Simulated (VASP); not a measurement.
Runs of VASP 6.6.1 on Ta2H. The structure is orthorhombic, space group C222 (No. 21). The conventional cell has a = 3.441 Å, b = 4.743 Å, c = 4.759 Å, α = 90.00°, β = 90.00°, γ = 90.00°. Ta (site symmetry 2) is surrounded by 2 H at 1.93 Å. H (site symmetry 222) has 4 Ta at 1.93 Å as nearest neighbours. The cell comes from a database or a generator and needn't be the stable form of this composition.

| task | level | potentials or basis | spin | cell | k mesh | cutoff (eV) | smearing | grid for exact exchange (PRECFOCK) | screening parameter | mesh quality | gap on the mesh (eV) | pressure (GPa) | largest force (eV/Å) |
| --- | --- | --- | --- | --- | --- | --- | --- | --- | --- | --- | --- | --- | --- |
| single point | PBE | VASP PAW PBE potentials, release 64 (Ta_pv, H) | off | as given | 10 × 10 × 6 | 520 | gaussian 0.02 eV | - | - | not flagged | none | 2.4 | 0.01 |
| single point | HSE06+D4 | VASP PAW PBE potentials, release 54 (Ta_pv, H) | off | as given | 5 × 5 × 3 | 520 | gaussian 0.05 eV | Fast | 0.200000 1/A | coarse | none | (a) | 0.10 |
| atomic charges | rSCAN | VASP PAW PBE potentials, release 64 (Ta_pv, H) | SOC, no magnetisation | atoms moved at random, drawn with an rms of 0.1 Å | 7 × 7 × 5 | 520 | fermi-dirac 0.1 eV | - | - | not flagged | - | 0.5 | 1.72 |
| optical spectrum | LMBJ | VASP PAW PBE potentials, release 64 (Ta_pv, H_s) | off | as given | 10 × 10 × 6 | 400 | gaussian 0.05 eV | - | - | not flagged | none | - | - |

Question: Estimate the missing entries.

Answer: (a) -3.6.

Caveats: some runs use coarse meshes; the PAW data sets were made with another functional, which shifts forces and pressure a little (some runs); pairwise dispersion overbinds metals, which lowers pressure and volume (some runs); spectra need much finer meshes, so this one isn't converged (some runs); independent-particle spectra lack excitons (some runs); the intraband (Drude) part of a metal's response may be missing (some runs).

A k mesh can miss the band edges, and rows without SOC leave out spin-orbit coupling on Ta.

A gap of «none» marks a metal or a gap under the smearing width.

Time and hardware: 4 timed runs behind this (inputs of 3 atoms) needed 23 s to 23 min of wall time each, on one MPI rank of Intel Xeon 6975P-C (Granite Rapids). For example: PBE single point, 23 s; HSE06+D4 single point, 7.8 min. Launch command of the longest: `mpirun -np 1 vasp_ncl > vasp.out`. Each time covers all that its run computed. The hosts were shared with other jobs, which can slow a run.
